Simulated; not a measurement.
# SnIr: do energies and stresses tell the same story?

Theory: DFT PBE, scalar-relativistic, plane waves, PAW.

Settings: cutoff 420 eV, Γ-centred mesh 12×12×8 on the computed 4-atom cell, Gaussian smearing of 0.10 eV; no spin polarisation.

Relaxed cell: P6_3/mmc, a = 4.033 Å, b = 4.033 Å, c = 5.659 Å, α = 90.00°, β = 90.00°, γ = 120.00°, 4 atoms in the primitive cell. Whether it is the stable form of this composition wasn't checked.

Energies at zero smearing and pressures from the stress tensor, at volumes with shape and atoms relaxed:
```json
{"V (Å³/atom)": "17.535", "E − E(first) (meV/atom)": "0.00", "P (GPa)": "26.67"}
{"V (Å³/atom)": "18.133", "E − E(first) (meV/atom)": "-83.10", "P (GPa)": "18.13"}
{"V (Å³/atom)": "18.731", "E − E(first) (meV/atom)": "-136.99", "P (GPa)": "10.98"}
{"V (Å³/atom)": "19.329", "E − E(first) (meV/atom)": "-166.42", "P (GPa)": "4.99"}
{"V (Å³/atom)": "19.927", "E − E(first) (meV/atom)": "-175.37", "P (GPa)": "-0.02"}
{"V (Å³/atom)": "20.524", "E − E(first) (meV/atom)": "-167.22", "P (GPa)": "-4.20"}
{"V (Å³/atom)": "21.122", "E − E(first) (meV/atom)": "-144.84", "P (GPa)": "-7.67"}
{"V (Å³/atom)": "21.919", "E − E(first) (meV/atom)": "-96.99", "P (GPa)": "-11.40"}
```

**Question.** Check P = −dE/dV between neighbouring volumes, and get the bulk modulus from the pressures alone.

**Answer.** With 1 eV/Å³ = 160.2 GPa:
```json
{"middle V (Å³/atom)": "17.834", "−ΔE/ΔV (GPa)": "22.271", "mean P (GPa)": "22.401"}
{"middle V (Å³/atom)": "18.432", "−ΔE/ΔV (GPa)": "14.445", "mean P (GPa)": "14.554"}
{"middle V (Å³/atom)": "19.030", "−ΔE/ΔV (GPa)": "7.886", "mean P (GPa)": "7.982"}
{"middle V (Å³/atom)": "19.628", "−ΔE/ΔV (GPa)": "2.399", "mean P (GPa)": "2.484"}
{"middle V (Å³/atom)": "20.225", "−ΔE/ΔV (GPa)": "-2.185", "mean P (GPa)": "-2.107"}
{"middle V (Å³/atom)": "20.823", "−ΔE/ΔV (GPa)": "-5.998", "mean P (GPa)": "-5.932"}
{"middle V (Å³/atom)": "21.521", "−ΔE/ΔV (GPa)": "-9.617", "mean P (GPa)": "-9.534"}
```

The two differ by 0.13 GPa at most. The mean of two end pressures misses the average over a step by about ΔV² P″/12, up to 0.12 GPa here; with that taken off 0.02 GPa remains. Around V = 19.927 Å³/atom, the two neighbours give B = −V ΔP/ΔV = 19.927 × 9.18 / 1.196 = 153.1 GPa, against B0 = 152.0 GPa from the Birch–Murnaghan fit of the energies.

Spin–orbit coupling is left out, which can shift energies with elements as heavy as these.

Wall-clock times with 4 atoms in the input, where recorded: PBE fixed-volume relaxation (7 runs), 32 to 53 s each; PBE cell relaxation, 58 s; PBE single point, 64 s. They ran on one thread of Intel Xeon Platinum 8488C (Sapphire Rapids). Launch command: `dft run input.yaml --threads 1 --pin off --max-ram 2560MiB --backend cpu --events-out ev --progress --plain --runs-dir out`. This isn't a like-for-like benchmark. The hosts were shared, and the program was a development build.
